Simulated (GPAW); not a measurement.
Crystal: TaF3.

```
CELL_PARAMETERS angstrom
3.90120 0.00000 0.00000
0.00000 3.90120 0.00000
0.00000 0.00000 3.90120
ATOMIC_POSITIONS crystal
Ta 0.00000 0.00000 0.00000
F 0.00000 0.00000 0.50000
F 0.00000 0.50000 0.00000
F 0.50000 0.00000 0.00000
```

| Item | Value |
| --- | --- |
| Program | GPAW 26.7.0 |
| Task | relaxation of cell and atoms |
| Functional | LDA |
| Potentials or basis | the program's PAW data sets (release 1.2.1) made for this functional |
| Cutoff | 800 eV |
| Basis | pw |
| k mesh | 5 × 5 × 5 |
| Occupations | fermi-dirac, width 0.05 eV |
| Spin | no spin polarisation |

At the start: pressure 12.8 GPa; volume 14.84 Å³/atom.

Question: How do energy, volume and symmetry change on relaxing?

Answer: Over 4 steps the energy falls by 59.9 meV/atom and the volume is 16.09 Å³/atom (+8.4 %); space group Pm-3m (No. 221, to 0.05 Å).

Step by step:
```csv
step,energy change (eV),largest force (eV/Å),pressure (GPa),volume (Å³)
1,0.0000,0.0000,12.75,59.37
2,-0.0626,0.0000,10.49,60.13
3,-0.2352,0.0000,0.75,64.04
4,-0.2397,0.0000,0.05,64.38
```

Final structure:
```cif
data_structure
_symmetry_space_group_name_H-M 'P 1'
_symmetry_Int_Tables_number 1
_cell_length_a 4.0078
_cell_length_b 4.0078
_cell_length_c 4.0078
_cell_angle_alpha 90.000
_cell_angle_beta 90.000
_cell_angle_gamma 90.000
_cell_volume 64.38
loop_
_atom_site_label
_atom_site_type_symbol
_atom_site_fract_x
_atom_site_fract_y
_atom_site_fract_z
_atom_site_occupancy
Ta1 Ta 0.00000 0.00000 0.00000 1
F1 F 0.00000 0.00000 0.50000 1
F2 F 0.00000 0.50000 0.00000 1
F3 F 0.50000 0.00000 0.00000 1
```

Caveat: the real-space grid changes only in steps as the cell moves.

Time and hardware: the LDA cell relaxation behind this (4 atoms in its input) took 69 s of wall time on one thread of Arm Neoverse V1. The host was shared with other jobs.
